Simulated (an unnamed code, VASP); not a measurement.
# Si54C53 (V_C1) in two plane-wave programs

Aim: how closely do two programs agree when they are given the same cell, functional and k mesh? The cell is taken from a series of runs on this material, whose earlier steps may have relaxed, scaled, displaced or heated it; both programs get it as it stands.

Program: the unnamed code. Level of theory: plane waves, with VASP 6.6.1 beside it; r2SCAN. Results are calculated unless marked as measured.

## Step 1: The structure

The cell holds 107 atoms: 54 Si and 53 C. Its edges and angles: a = 9.236 Å, b = 9.236 Å, c = 15.108 Å, α = 90.0°, β = 90.0°, γ = 120.0°. It derives from SiC (SiC (P6_3mc)). Nearest the centre at fractional (0.556, 0.444, 0.542): Si47 at 1.97 Å, Si29 at 2.01 Å, Si53 at 2.02 Å, Si27 at 2.04 Å, C77 at 3.06 Å, C100 at 3.06 Å, C81 at 3.07 Å, C65 at 3.07 Å. The cell carries charge +2.

## Step 2: VASP: single point, r2SCAN

A single point takes one fixed geometry, so differences don't come from the geometry; what else differs is listed under the comparison.

Lines of VASP's logs that name or quote its potential files are left out.

Contents of INCAR:

```
SYSTEM = Si54C53
PREC = Accurate
ENCUT = 580
EDIFF = 1E-06
NELM = 120
ISMEAR = -1
SIGMA = 0.01
LREAL = Auto
ALGO = Normal
METAGGA = R2SCAN
LASPH = .TRUE.
NELECT = 426
NBANDS = 288
LORBIT = 11
LWAVE = .FALSE.
LCHARG = .FALSE.
ISIF = 2
ISYM = 0
GGA_COMPAT = .FALSE.
EFERMI = MIDGAP
LMIXTAU = .TRUE.
KPAR = 4
```

Contents of POSCAR:

```
Si54C53
1.0
    9.2359949282      0.0000000000      0.0000000000
   -4.6179974641      7.9986062370      0.0000000000
    0.0000000000      0.0000000000     15.1078644027
Si C
54 53
Direct
    0.1108828282      0.2219207434      0.8336081710
    0.2212954850      0.1098811318      0.3318238377
    0.2202662098      0.1108039789      0.6668975308
[... 1 atom line left out ...]
    0.9993852589      0.0009990855      0.4989502082
[... 2 atom lines left out ...]
    0.2215051039      0.4467202394      0.3318098267
    0.2206752998      0.4437151280      0.6674043654
[... 1 atom line left out ...]
    0.9984909920      0.3323481151      0.4984750750
[... 5 atom lines left out ...]
    0.0006764108      0.6684990348      0.4986259431
[... 1 atom line left out ...]
    0.4446643507      0.2222233563      0.8347322403
    0.5537140344      0.1103306202      0.3318687155
    0.5563726770      0.1107167646      0.6671951710
[... 1 atom line left out ...]
    0.3318669439      0.9996468385      0.4986335170
[... 1 atom line left out ...]
    0.4448118695      0.5554248749      0.8347745917
    0.5551804201      0.4449991278      0.3315036497
    0.5557656507      0.4443748774      0.6765572792
[... 1 atom line left out ...]
    0.3188182007      0.3268442351      0.4962680964
[... 2 atom lines left out ...]
    0.5535402281      0.7789069313      0.3318115081
    0.5565905693      0.7796297635      0.6674074803
[... 1 atom line left out ...]
    0.3321825673      0.6681868165      0.4985855287
[... 5 atom lines left out ...]
    0.6679957251      0.0018967227      0.4984914579
[... 1 atom line left out ...]
    0.7781432822      0.5557185036      0.8346661840
    0.8900696204      0.4466009326      0.3319049062
    0.8895515175      0.4439347991      0.6671969493
[... 1 atom line left out ...]
    0.6717826836      0.3286228587      0.4970377173
[... 2 atom lines left out ...]
    0.8904067265      0.7789553458      0.3317670062
    0.8894043533      0.7799654661      0.6668890350
[... 1 atom line left out ...]
    0.6734909240      0.6817028147      0.4961780631
[... 3 atom lines left out ...]
    0.1110359567      0.2222713050      0.7081177694
[... 1 atom line left out ...]
    0.2228061709      0.1121460092      0.5417166130
[... 5 atom lines left out ...]
    0.2241936545      0.4466255510      0.5421305757
[... 2 atom lines left out ...]
    0.9996833169      0.6678315261      0.3742360697
[... 5 atom lines left out ...]
    0.3325012150      0.0006484954      0.3742461605
    0.4437095930      0.2212106608      0.7069162689
[... 1 atom line left out ...]
    0.5537100757      0.1119199200      0.5419867812
[... 2 atom lines left out ...]
    0.3335897550      0.3345405590      0.3744674285
    0.4443970513      0.5559511001      0.7070614987
    0.5552655700      0.4450047966      0.2079890728
[... 2 atom lines left out ...]
    0.3325214821      0.6677847497      0.3742762901
[... 2 atom lines left out ...]
    0.5537947138      0.7762967356      0.5421051123
[... 3 atom lines left out ...]
    0.7778968008      0.2224192883      0.7080468738
[... 4 atom lines left out ...]
    0.6657052993      0.3348184138      0.3745266214
    0.7789911404      0.5565099408      0.7068987628
[... 1 atom line left out ...]
    0.8885006167      0.4467244495      0.5420053304
[... 2 atom lines left out ...]
    0.6655759899      0.6666226217      0.3743814909
    0.7780418668      0.8892841815      0.7081138621
[... 1 atom line left out ...]
    0.8881596264      0.7775754809      0.5417145796
    0.7779980112      0.8891519890      0.0414049328
```

Contents of KPOINTS:

```
Points of the shifted mesh
8
Reciprocal
 0.2500000000  0.2500000000  0.2500000000 1
 0.2500000000  0.2500000000  0.7500000000 1
 0.2500000000  0.7500000000  0.2500000000 1
 0.2500000000  0.7500000000  0.7500000000 1
 0.7500000000  0.2500000000  0.2500000000 1
 0.7500000000  0.2500000000  0.7500000000 1
 0.7500000000  0.7500000000  0.2500000000 1
 0.7500000000  0.7500000000  0.7500000000 1
```

PAW data sets: Si and C (PBE family, release 64).

Run with:

```
$ mpirun -np 8 vasp_std
```

Numbers of over 12 decimals in the logs are rounded to 6 here.

What it wrote:

```text
[banner, memory and clock lines left out]
running    8 mpi-ranks, on    1 nodes
[...]
|                                                                             |
|           W    W    AA    RRRRR   N    N  II  N    N   GGGG   !!!           |
|           W    W   A  A   R    R  NN   N  II  NN   N  G    G  !!!           |
|           W    W  A    A  R    R  N N  N  II  N N  N  G       !!!           |
|           W WW W  AAAAAA  RRRRR   N  N N  II  N  N N  G  GGG   !            |
|           WW  WW  A    A  R   R   N   NN  II  N   NN  G    G                |
|           W    W  A    A  R    R  N    N  II  N    N   GGGG   !!!           |
|                                                                             |
|     For optimal performance we recommend to set                             |
|       NCORE = 2 up to number-of-cores-per-socket                            |
|     NCORE specifies how many cores store one orbital (NPAR=cpu/NCORE).      |
|     This setting can greatly improve the performance of VASP for DFT.       |
[...]
DAV:   5    -0.120833075474E+04   -0.10545E+00   -0.10527E+00  5616   0.169E+00BRMIX: very serious problems
 the old and the new charge density differ
 old charge density:   428.00000 new  426.00000
BRMIX: very serious problems
 the old and the new charge density differ
 old charge density:   428.00000 new  426.00000
BRMIX: very serious problems
 the old and the new charge density differ
 old charge density:   428.00000 new  426.00000
BRMIX: very serious problems
 the old and the new charge density differ
 old charge density:   428.00000 new  426.00000
    0.671E+01
DAV:   6    -0.110550313215E+04    0.10283E+03   -0.29691E+02  5224   0.237E+01    0.374E+01
DAV:   7    -0.104711585986E+04    0.58387E+02   -0.20502E+01  5648   0.834E+00    0.149E+01
DAV:   8    -0.110043752917E+04   -0.53322E+02   -0.14741E+01  4816   0.786E+00    0.107E+01
DAV:   9    -0.107306558150E+04    0.27372E+02   -0.42110E+00  4912   0.441E+00    0.500E+00
[...]
DAV:  25    -0.104813429371E+04   -0.30489E-05   -0.31219E-06  3400   0.420E-03    0.136E-02
DAV:  26    -0.104813430522E+04   -0.11515E-04   -0.53197E-06  4864   0.579E-03    0.869E-03
DAV:  27    -0.104813430564E+04   -0.41266E-06   -0.12410E-06  2688   0.240E-03
   1 F= -.10481343E+04 E0= -.10481343E+04  d E =0.000000E+00
```

From OUTCAR (step 2):

```text
  FREE ENERGIE OF THE ION-ELECTRON SYSTEM (eV)
  ---------------------------------------------------
  free  energy   TOTEN  =     -1048.1343056372 eV

  energy  without entropy=    -1048.1343056372  energy(sigma->0) =    -1048.13430564
```

The run ends at a pressure of -3.63 GPa, with forces up to 0.30 eV/Å.

## Step 3: unnamed code: single point, r2SCAN

The unnamed code runs on its PAW soft_1 files.

The same cell, functional, mesh and smearing now go to the unnamed code.

Contents of input.yaml:

```yaml
crystal:
  checkpoint: "../qp2.relax.run"
  host: checkpoint
total_charge: 2
basis:
  ecutwfc: 500
  xc_grid: 2
hamiltonian:
  xc: r2scan
  pseudopotentials: { kind: paw, paw: { folder: soft_1 } }
kpoints:
  mp_grid: { grid: [2, 2, 2], shift: [0.5, 0.5, 0.5] }
scf:
  occupations: { method: fermi_dirac, width: 0.01 }
  max_iter: 60
output:
  forces: true
  eigenvalues: true
  charged_corrections:
    epsilon: [7.09, 7.09, 7.35]
    static_epsilon: [10.43, 10.43, 10.95]
    defect_position: [0.555556, 0.444444, 0.541528]
  eigenstates: { localisation: true }
  populations: true
checkpoint:
  read: "../qp2.relax.run"
  write: "../qp2.point.run"
  compress: false
  write_wavefunctions: false
  write_every: 100000
```

Run with:

```
$ dft run input.yaml --threads 4 --pin off --max-ram 15073MiB --backend cpu --events-out ev --progress --plain --runs-dir out
```

What it wrote:

```text
crystal.checkpoint: the structure is that of <dir>, a `relax` run, at its step 5: its result, under r2scan at a charge of 2 e; 107 atoms read, 0 with a starting moment; crystal.structure_sha256 for this input is
Engine: dft, aarch64-unknown-linux-gnu
Pseudopotentials: kind: paw
Pseudopotential: Si, paw, valence charge 4, recommended cutoff 500 eV (meta_gga), soft_1/Si.paw
Pseudopotential: C, paw, valence charge 4, recommended cutoff 500 eV (meta_gga), soft_1/C.paw
Functional definition: r2SCAN
  parameter k0 = 0.174
  parameter k1 = 0.065
  parameter a1 = 4.9479
  exchange = r2scan_x(k0 = k0, k1 = k1, a1 = a1)
  correlation = r2scan_c
Crystal: 107 atoms, lattice volume = 1116.095 Å³
Basis set: ecut = 500 eV, 28399 PW (Γ), exchange–correlation on 144×144×240 points (8 copies of the dense FFT grid, shifted against one another)
Bands: 320, of which v1, the nominal top of the filled ones, is band 213 counted from 1 (212 counted from 0)
Symmetry: 1 space group operations
Space group: P1 (ITA 1), of the structure as read, at distance tolerance 1.0e-4 Å
k-points: 4 of 8 (time reversal used)
Non-local potential: Si, projectors of the file, l = 0: 2, l = 1: 2, l = 2: 1
Non-local potential: C, projectors of the file, l = 0: 2, l = 1: 2, l = 2: 1
PAW form: soft (Blöchl's): semilocal exchange-correlation on the pseudo side does not see the compensation charge
PAW frozen core: Si, regenerated for the run's functional (the file was generated under x = pbe(κ = 0.804, μ = 0.219515), c = pbe(β = 0.066725))
PAW frozen core: C, regenerated for the run's functional (the file was generated under x = pbe(κ = 0.804, μ = 0.219515), c = pbe(β = 0.066725))
PAW one-centre angular grid: Si, 302 points (default); XC on 160 Gauss nodes
PAW one-centre angular grid: C, 302 points (default); XC on 219 of its mesh's 2255 points in the sphere
Initial density: read from a saved state, or passed on in memory by an earlier SCF of this step, an earlier step, the calling program or the single point that the run made first
Stability of the state it starts from, as read at its close in the unpolarized treatment: not read negative (Ritz values of 1 − χ₀K, real part plus size of imaginary part, from 1.0 to 1.8, by its mixing steps under no symmetry)
Initial wavefunctions: pseudopotential atomic-orbital guess — the wavefunctions supplied were not used: k-point sampling differs
Functional: x = r2scan, c = r2scan; τ floored in thin density (d = 2e-4 eV/Å³)
iter 1 solved again at ethr=2.15e-5 eV; its pass at ethr=3.10e-3 eV (dr2=9.15e-2 eV) is discarded
SCF iter   1: F=—  HF=-47897.253912 eV  |F-HF|=—  |Δ(HF+E_count)|=         —  Δρ=3.15e-3  dr2=8.90e-2  dr2_τ=5.21e-3  ethr=2.15e-5  ⟨swp⟩=8.5  Hψ=9429  notcnv=0
preconditioner: auto → Resta (q_TF=auto, 2.324 Å⁻¹)  ε∞=4.3  [insulator: Δε(μ)=1.654 eV  Ē_g=12.635 eV  σ=0.010 eV  W_gap=1.00  n_scr=244 (ndim 8)  ℏωp=22.9 eV  f_vac=0.000  D(μ)=0.00/eV (n_scr^D=0)  ε∞_Penn≈4.3]
SCF iter   2: F=—  HF=-47897.253974 eV  |F-HF|=—  |Δ(HF+E_count)|=   6.23e-5  Δρ=1.67e-3  dr2=1.85e-2  dr2_τ=7.53e-4  ethr=2.09e-5  ⟨swp⟩=5.0  Hψ=2866  notcnv=0
SCF iter   3: F=—  HF=-47897.258678 eV  |F-HF|=—  |Δ(HF+E_count)|=   4.70e-3  Δρ=4.70e-4  dr2=1.67e-3  dr2_τ=1.10e-4  ethr=4.33e-6  ⟨swp⟩=3.0  Hψ=2433  notcnv=0
SCF iter   4: F=—  HF=-47897.259304 eV  |F-HF|=—  |Δ(HF+E_count)|=   6.27e-4  Δρ=5.18e-5  dr2=3.16e-5  dr2_τ=2.26e-6  ethr=3.92e-7  ⟨swp⟩=2.0  Hψ=2132  notcnv=0
SCF iter   5: F=—  HF=-47897.258810 eV  |F-HF|=—  |Δ(HF+E_count)|=   4.94e-4  Δρ=1.51e-5  dr2=2.49e-6  dr2_τ=2.11e-7  ethr=7.41e-9  ⟨swp⟩=2.0  Hψ=1969  notcnv=0
SCF iter   6: F=-47897.258811 eV  HF=-47897.258811 eV  |F-HF|=4.10e-9  |Δ(HF+E_count)|=   8.94e-7  Δρ=2.92e-6  dr2=9.92e-8  dr2_τ=8.37e-9  ethr=2.35e-11  ⟨swp⟩=8.5  Hψ=6840  notcnv=0
SCF 1 converged in 6 iterations: F = -47897.258811 eV  dr2 = 9.92e-8
  greatest PAW one-centre occupation: 0.661 electrons in one spin orbital (limit 2), on the C atom at site 10 (counted from 0), in its partial waves of l = 0
SCF converged after 6 iterations
Free energy (F): -47897.258811 eV
Harris-Foulkes:  -47897.258811 eV  (|F-HF|=4.10e-9)
Internal energy: -47897.258811 eV  (E = F + TS)
E sigma→0 (E₀):  -47897.258811 eV
Fermi energy:    10.160615 eV
--- Per-component energies (eV) ---
  E_band       = 1325.299270
  E_kinetic    = 7092.543909
  E_local      = -5294.989190  (includes V_loc(G=0)·N_el)
  E_nonlocal   = 2346.066677
  E_hartree    = 1824.841864
  E_xc         = -5405.942376
  E_vxc        = -6262.468711  (∫ρ·V_xc dr)
  E_paw        = -33371.853559  (= ΣΔE_a)
  E_vpaw       = -496.367863  (= ΣTr[D̂ρ^β])
  E_aug_tail   = 0.000796  (compensation charges beyond the density's cutoff)
  E_vtau       = 290.838958  (kinetic-family band-sum trace: ∫τ·v_τ [+ j·A + Jᵃ·Aᵃ] dr)
  E_ewald      = -15082.486529
  E_core_change = -5.440403  (= ΣΔE_core)
[...]
k-point 2: bands = [... 209 lower, 8.9073, 8.9709, 9.0699, 9.3426, 11.3026, 11.4635, 11.7236, 12.0408, ... 103 higher]
  k-point 3: bands = [... 209 lower, 8.8930, 8.9852, 9.0486, 9.3404, 11.2930, 11.4705, 11.7306, 12.0730, ... 103 higher]
--- Löwdin populations: 107 sites ---
  site symbol       q [e]
     0     Si      2.9180
     1     Si      2.9188
     2     Si      2.9247
     3     Si      2.9325
     4     Si      2.9310
     5     Si      2.9322
     6      C      4.9766
     7      C      4.9764
     8      C      4.9656
     9      C      4.9608
    10      C      4.9451
    11      C      4.9648
    12     Si      2.9179
    13     Si      2.9182
    14     Si      2.9254
    15     Si      2.9342
    16     Si      2.9383
    17     Si      2.9324
    18      C      4.9766
    19      C      4.9757
    20      C      4.9624
    21      C      4.9607
    22      C      4.9376
    23      C      4.9628
[...]
99     Si      3.0919
   100     Si      2.9314
   101      C      4.9773
   102      C      4.9525
   103      C      4.9656
   104      C      4.9609
   105      C      4.9450
   106      C      4.9648
  spilling = 0.010123 (of n_electrons = 426.000000)
```

The job ended after 2.7 min (4 threads of Arm Neoverse V2, shared host; peak memory 7.9 GiB).

## Step 4: Side by side

Known differences besides the potentials themselves: VASP keeps PBE cores, the unnamed code makes them for the functional; the cutoff is 500 eV in the unnamed code and 580 eV in VASP (PREC = Accurate, projectors in real space). Total energies have different zeros and are not compared.

Both answers:

```csv
quantity,unnamed code,VASP,difference
gap on the k mesh (eV),1.637,1.628,+0.009
```

Forces on 8 of the 107 atoms, those with the largest forces and the largest differences (eV/Å; atoms numbered as in POSCAR):

```csv
atom,"unnamed code x, y, z","VASP x, y, z"
Si5,"-0.206, 0.116, -0.175","-0.211, 0.119, -0.176"
Si17,"0.110, -0.063, -0.005","0.109, -0.066, -0.005"
Si23,"0.114, -0.059, -0.007","0.115, -0.057, -0.006"
Si27,"0.010, 0.002, 0.132","0.011, 0.002, 0.157"
Si47,"0.115, -0.066, -0.027","0.134, -0.077, -0.033"
Si53,"-0.041, -0.008, -0.012","-0.040, 0.013, -0.017"
C59,"0.113, -0.020, 0.082","0.120, -0.022, 0.090"
C106,"0.074, -0.096, 0.075","0.080, -0.101, 0.082"
```

The forces differ by 3.7 meV/Å r.m.s., which is 7.9 % of the r.m.s. force of 0.047 eV/Å (both taken over all components). A gap on the mesh is an upper bound, since the band edges may lie between its points. The cell carries a charge of +2 e against a uniform background, so its pressure also hangs on how the neutralising background is counted, and in a defect's cell a gap may be the spacing between its levels.

## Step 5: What came out

```yaml
r_m_s_force_difference_single_point_r2scan: 3.7 meV/Å
```

The r.m.s. force difference is 3.7 meV/Å (single point, r2SCAN), within the 12 meV/Å picked in this series as the mark of a large difference. Such differences can come from data sets, numerical settings and the points named under the comparisons, not from the functional's error against experiment.

[Lines on the potential files, build, host, timing and source positions are cut from VASP's logs without a mark.]

[Logs are printed without paths, hosts, clocks, repeated set-up lines and the standing remarks that a program may print on its own settings, such as how far it seeks lower states.]

[Hosts, paths, dates, database ids (printed as entryN), source tags and the programs' standing remarks are cut or masked in the printed files.]

[VASP runs that did not converge can be left out without a line of their own.]
